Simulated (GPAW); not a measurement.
A calculation with GPAW 26.7.0 of HfS2 (native input, Cartesian positions):

The input run.py:

```python
from ase.io import read
from gpaw import PW
from gpaw.dft import DFT

atoms = read('HfS2.xyz')

dft = DFT(atoms,
          mode=PW(600),
          xc='PBE',
          kpts={'size': (8, 8, 5), 'gamma': True},
          occupations={'name': 'fermi-dirac', 'width': 0.05},
          nbands=24,
          convergence={'density': 1e-05, 'energy': 1e-05},
          maxiter=150,
          txt='gpaw.txt')
print(f'Energy: {dft.calculate_energy():.6f} eV')
print('Forces (eV/A):')
print(dft.calculate_forces().round(4))
print('Stress (eV/A^3):', dft.calculate_stress().round(6))
dft.write_gpw_file('gs.gpw')
```

The input HfS2.xyz:

```xyz
3
Lattice="3.6396641800 0.0000000000 0.0000000000 -1.8198320900 3.1520416411 0.0000000000 0.0000000000 0.0000000000 6.0555624700" Properties=species:S:1:pos:R:3 pbc="T T T"
Hf     0.0000000000      0.0000000000      0.0000000000
S     -0.0000000002      2.1013610942      1.4294031071
S      1.8198320902      1.0506805469      4.6261593629
```

Potentials or basis: GPAW PAW data sets (gpaw-data 1.2.1), pw.

The run is started by

```bash
$ OMP_NUM_THREADS=1 python run.py
```

The cell is a database's computed one.

**Question.** Write the same calculation in another form: ASE script, structure typed inline.

**Answer.** As run:

run.py

```python
from ase import Atoms
from ase.dft.bandgap import bandgap
from ase.io import write
from ase.units import Bohr, GPa
from gpaw import GPAW, PW
from gpaw.elf import elf_from_dft_calculation

atoms = Atoms(['Hf', 'S', 'S'],
              cell=[[3.63966418, 0.0, 0.0],
                    [-1.81983209, 3.1520416411, 0.0],
                    [0.0, 0.0, 6.05556247]],
              scaled_positions=[[0.0, 0.0, 0.0],
                                [0.3333333333, 0.6666666667, 0.23604795],
                                [0.6666666667, 0.3333333333, 0.76395205]],
              pbc=True)

calc = GPAW(mode=PW(600),
            xc='PBE',
            kpts={'size': (8, 8, 5), 'gamma': True},
            occupations={'name': 'fermi-dirac', 'width': 0.05},
            nbands=24,
            convergence={'density': 1e-05, 'energy': 1e-05},
            maxiter=150,
            txt='gpaw.txt')
atoms.calc = calc
energy = atoms.get_potential_energy()
forces = atoms.get_forces()
stress = atoms.get_stress()
calc.write('gs.gpw')
write('result.traj', atoms)
print(f'Energy: {energy:.6f} eV')
print('Forces (eV/A):')
print(forces.round(4))
print('Stress (GPa):', (stress / GPa).round(3))
print('Fermi level:', round(calc.get_fermi_level(), 4), 'eV')
print(f'Gap: {bandgap(calc)[0]:.4f} eV, direct: {bandgap(calc, direct=True)[0]:.4f} eV')

# fields on the real-space grid
write('density.cube', atoms, data=calc.get_pseudo_density() * Bohr**3)
write('potential.cube', atoms, data=calc.get_electrostatic_potential())
write('elf.cube', atoms, data=elf_from_dft_calculation(calc).data)
```

Potentials or basis: GPAW PAW data sets (gpaw-data 1.2.1), pw.

Command:

```console
$ OMP_NUM_THREADS=1 python run.py
```

Both were run:

|  | native input, Cartesian positions | ASE script, structure typed inline |
| --- | --- | --- |
| Pressure | 2.0 GPa | 2.0 GPa |
| Largest force | 0.244 eV/Å | 0.244 eV/Å |
| Band gap on the k mesh | 1.21 eV, indirect (least direct gap 1.92 eV) | 1.21 eV, indirect (least direct gap 1.92 eV) |

Keys that steer only the numerical path or the files written may differ.

Caveat: spin-orbit coupling is left out, which moves the levels of the heavy elements; an odd mesh through Γ misses points on the zone boundary, where band edges often lie; this functional lacks dispersion, which binds the layers, so the pressure and a relaxed spacing across them are unreliable.

Two timed runs behind this (PBE single point; inputs of 3 atoms) took 45 s of wall time each, on one thread of Arm Neoverse V1. The hosts were shared with other jobs, which can slow a run.
